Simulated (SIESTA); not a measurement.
## WO3 under changes of volume

One of the cells (14.987 Å³/atom); the others are scaled copies at fixed shape and fractional positions:

```
W O
1.0
     7.29800    0.00000    0.00000
    -3.64900    6.32025    0.00000
     0.00000    0.00000    3.89900
W O
3 9
Direct
  0.00000 0.50000 0.00000
  0.50000 0.50000 0.00000
  0.50000 0.00000 0.00000
  0.42400 0.21200 0.00000
  0.21200 0.78800 0.00000
  0.78800 0.57600 0.00000
  0.57600 0.78800 0.00000
  0.78800 0.21200 0.00000
  0.21200 0.42400 0.00000
  0.00000 0.50000 0.50000
  0.50000 0.50000 0.50000
  0.50000 0.00000 0.50000
```

* Program: SIESTA 5.4.2
* Functional: PBEsol
* Potentials or basis: PseudoDojo 0.4 standard (PBEsol files)
* Basis: DZP (energy shift 0.003 Ry; two zetas on semicore shells)
* Grid cutoff: 800 Ry
* Energy shift: 0.003 Ry
* k mesh: 3 × 3 × 5
* Occupations: fermi-dirac, width 0.05 eV
* Spin: no spin polarisation

```tsv
volume (Å³/atom)	energy over the lowest point (meV/atom)	pressure (GPa)	gap on the mesh (eV)	largest force (eV/Å)
14.088	85.32	23.0	0.44	1.073
14.387	?	?	?	?
14.687	22.56	11.0	0.40	0.539
14.987	6.80	6.0	0.38	0.301
15.287	0.00	1.4	0.35	0.084
15.586	1.26	-2.6	0.33	0.113
15.886	9.73	-6.3	0.31	0.296
```

Task: What does the run at 14.387 Å³/atom give?

Result: Energy over the lowest point 48.36 meV/atom; pressure 16.7 GPa; gap on the mesh 0.42 eV; largest force 0.795 eV/Å.

Worked out: A Birch-Murnaghan fit of order 3 (a polynomial in V^(-2/3)) to the other rows has its minimum at 15.39 Å³/atom with B0 = V·E''(V) = 213 GPa and B' = 4.6 at fixed shape and positions, which overstates the stiffness. It gives 48.40 meV/atom at 14.387 Å³/atom, against the run's 48.36, and -dE/dV = 16.7 GPa, against 16.7. A straight line through the other rows of the gap, of slope -1.11 eV per unit of ln V, gives 0.42 eV, against the run's 0.42.

Energies are extrapolated to zero smearing.

Caveats: short orbitals over semicore shells can move pressures by several GPa; spin-orbit coupling is left out, which moves the levels of the heavy elements; an odd mesh through Γ misses points on the zone boundary, where band edges often lie; the basis of atomic orbitals isn't converged, which shifts pressures, moduli and gaps; forces of over 1 eV/Å show positions far from the minimum, so gaps and moduli don't describe the material at rest (some runs).

Timing: 7 timed runs behind this (PBEsol single point; inputs of 12 atoms) took 92 s to 1.8 min of wall time each (median 1.7 min), on one thread of Arm Neoverse V2. Launch command of the longest: `siesta WO3.fdf > WO3.out 2>&1`. The hosts were shared with other jobs, which can slow a run.
